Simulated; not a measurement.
A crystal relaxed with r2SCAN in a plane-wave code has space group P4_12_12 (No. 92) and a = 4.845 Å, c = 7.704 Å.

| atom | site | x | y | z |
| --- | --- | --- | --- | --- |
| Xx | 4a | 0.0299 | 0.0299 | 0.0000 |
| O | 8b | 0.1389 | 0.2619 | 0.1840 |

r2SCAN gives an indirect gap of 3.43 eV, from Γ–X (0.70 of the way from Γ) to M–Γ (0.50 of the way from M); the least direct gap is 3.50 eV at M–Γ (0.50 of the way from M). HSE06 gives an indirect gap of 4.16 eV, from Γ–X (0.70 of the way from Γ) to M–Γ (0.50 of the way from M); the least direct gap is 4.22 eV at M–Γ (0.50 of the way from M). PBE gives an indirect gap of 3.04 eV, from Γ–X (0.70 of the way from Γ) to M–Γ (0.50 of the way from M); the least direct gap is 3.12 eV at M–Γ (0.50 of the way from M). Meshes: r2SCAN 6×6×4, HSE06 4×4×2, PBE 6×6×4. r2SCAN's ε∞ is 4.8 along x and y, 5.4 along z.

**Question.** Which element is Xx?
A. S
B. Se
C. Te

**Answer.** C. Xx is Te: a 12-atom cell of TeO2 started from a crystallographic database. Te has 4 O at 1.88–2.13 Å; O has 2 Te at 1.88–2.13 Å.

(Simulation; spin polarisation is off.)

No spin-orbit coupling is included; it can move band edges with weight on the heavy atoms by tenths of an eV.

Where an edge lies off the special points, it is a point of the mesh or the k point where a search put PBE's edge or least direct gap, reused for the other functionals, whose own edges may lie a little apart; PBE's own value is read along its path and can be a few hundredths of an eV high.

The meshes of the hybrids are coarse, so their gaps aren't converged to the digits shown.

Timing: 8 timed runs behind this (inputs of 12 atoms) needed 13 s to 3.4 min of wall time each (median 2.1 min), on 4 threads of Arm Neoverse V1. Among them: r2SCAN single point, 23 s; PBE band structure, 25 s; r2SCAN relaxation, 2 min; PBE relaxation, 2.1 min; HSE06 single point, 2.7 min. Each time covers all that its run computed. The hosts were shared, so the times are rough. The program was a development build.
